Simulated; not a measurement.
**N-14 nuclear quadrupole resonance in Zr3N4**

Cell: a computed structure from the Materials Project (it need not be an observed phase), atoms as given.

Space group I-43d (No. 220); a = 6.7752 Å.

| site | Wyckoff | site symmetry | x | y | z |
| --- | --- | --- | --- | --- | --- |
| Zr | 12a | -4.. | 0.0000 | 0.7500 | 0.1250 |
| N | 16c | .3. | 0.3152 | 0.3152 | 0.3152 |

One atom of each set is listed; the run and its k-mesh use a cell of 14 atoms with edges of 5.87, 5.87, 5.87 Å.

Computed with an electronic-structure code: DFT, r2SCAN, plane waves and PAW, scalar-relativistic, 500 eV cutoff, Γ-centred 6×6×6 k-points, Fermi–Dirac smearing 0.02 eV.

N-14: I = 1, Q = 20.44 mb (year-2017 value). Static lattice, zero field.

Question: At which frequencies do the N-14 NQR lines lie?

Answer: For I = 1 the lines are ν± = (3/4)|C_Q|(1 ± η/3) and ν₀ = |C_Q|η/2.

```
site  atoms  V_zz (10²¹ V/m²)  C_Q (MHz)     η  line frequencies (MHz)
   N      8              0.79      0.393  0.00                   0.295
```

An axis of threefold or higher order runs through N, so V_zz lies along it and η is zero.

Without spin–orbit coupling (the program notes it for Zr) the gradients can shift by some per cent, and by up to a factor of two, as the program warns.

Timing: the run behind this (14 atoms in its input) took 49 s on one thread of Arm Neoverse V1. Launch command: `dft run input.yaml --threads 1 --pin off --max-ram 2560MiB --backend cpu --events-out ev --progress --plain --runs-dir out`. The host was shared, and the program was a development build.
